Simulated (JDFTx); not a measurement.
Crystal: Si.

```xyz
2
Lattice="0.0000 2.7219 2.7219 2.7219 0.0000 2.7219 2.7219 2.7219 0.0000" Properties=species:S:1:pos:R:3 pbc="T T T"
Si    2.7219    2.7219    2.7219
Si    4.0828    4.0828    4.0828
```

| Property | Result |
| --- | --- |
| Program | JDFTx 1.7.0 (patched build) |
| Task | single point |
| Functional | PBE |
| Potentials or basis | PseudoDojo-SR-PBE-0.5-standard |
| Cutoff | 490 eV |
| Density cutoff | 1959 eV |
| k mesh | 8 × 8 × 8 |
| Occupations | fermi-dirac, width 0.05 eV |
| Spin | no spin polarisation |

On this cell: pressure 1.3 GPa; largest force zero by symmetry; band gap on the k mesh 0.62 eV, indirect (least direct gap 2.55 eV).

The same run follows on a disturbed copy (atoms moved at random, drawn with an rms of 0.05 Å):

```
Si
1.0
     0.00000    2.72185    2.72185
     2.72185    0.00000    2.72185
     2.72185    2.72185    0.00000
Si
2
Direct
  0.50931 0.48936 0.50317
  0.74387 0.75191 0.74386
```

Problem. What changes?

Solution. The energy moves by +15.6 meV/atom; pressure 1.4 GPa; largest force 0.906 eV/Å; band gap on the k mesh 0.22 eV, indirect (least direct gap 2.02 eV).

Forces on the atoms (eV/Å):
```
Si   0.100 -0.897 -0.084
Si  -0.100  0.897  0.084
```

Stress tensor (GPa, compression positive):
```
 1.50  0.25  2.60
 0.25  1.22 -0.30
 2.60 -0.30  1.50
```

Caveats: the empty levels aren't tightly converged; forces may be off by hundredths of an eV/Å (some runs).

A k mesh can miss the band edges.

Cost: of two timed runs behind this (PBE single point; inputs of 2 atoms), the shorter took 10 s of wall time and the longer 81 s, on one thread of Arm Neoverse V2. Launch command: `jdftx -c 1 -i Si.in -o Si.out`. The hosts were shared with other jobs.
